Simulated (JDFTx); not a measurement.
TmSb:

```
CELL_PARAMETERS angstrom
0.00000 3.05270 3.05270
3.05270 0.00000 3.05270
3.05270 3.05270 0.00000
ATOMIC_POSITIONS crystal
Tm 0.50000 0.50000 0.50000
Sb 0.00000 0.00000 0.00000
```

- Program: JDFTx 1.7.0 (patched build)
- Task: single point
- Functional: PBE
- Potentials or basis: PseudoDojo-SR-PBE-0.4 3+ lanthanide files (Tm) + PseudoDojo-SR-PBE-0.5-standard (Sb)
- Cutoff: 1088 eV
- Density cutoff: 8708 eV
- k mesh: 8 × 8 × 8
- Occupations: fermi-dirac, width 0.05 eV
- Spin: no spin polarisation

On this cell: largest force zero by symmetry; band gap on the k mesh none (metal or under the smearing width).

The same run follows on a disturbed copy (atoms moved at random, drawn with an rms of 0.05 Å):

```
Tm Sb
1.0
     0.00000    3.05270    3.05270
     3.05270    0.00000    3.05270
     3.05270    3.05270    0.00000
Tm Sb
1 1
Direct
  0.50253 0.49268 0.51305
  0.00918 0.00532 0.99120
```

Q: What does the disturbed cell give?

A: The energy (extrapolated to zero smearing) moves by +8.2 meV/atom; largest force 0.408 eV/Å; band gap on the k mesh none (metal or under the smearing width).

Forces on the atoms (eV/Å):
```
Tm  -0.142 -0.236  0.301
Sb   0.142  0.236 -0.301
```

Caveats: the 4f electrons are frozen in the core as for a trivalent ion, so they carry no moment and show no levels.

Run times: of two timed runs behind this (PBE single point; inputs of 2 atoms), the shorter needed 2.4 min of wall time and the longer 21 min, on one thread of Intel Xeon Platinum 8488C (Sapphire Rapids). Launch command: `jdftx -c 1 -i TmSb.in -o TmSb.out`. The hosts were shared, so the times are rough.
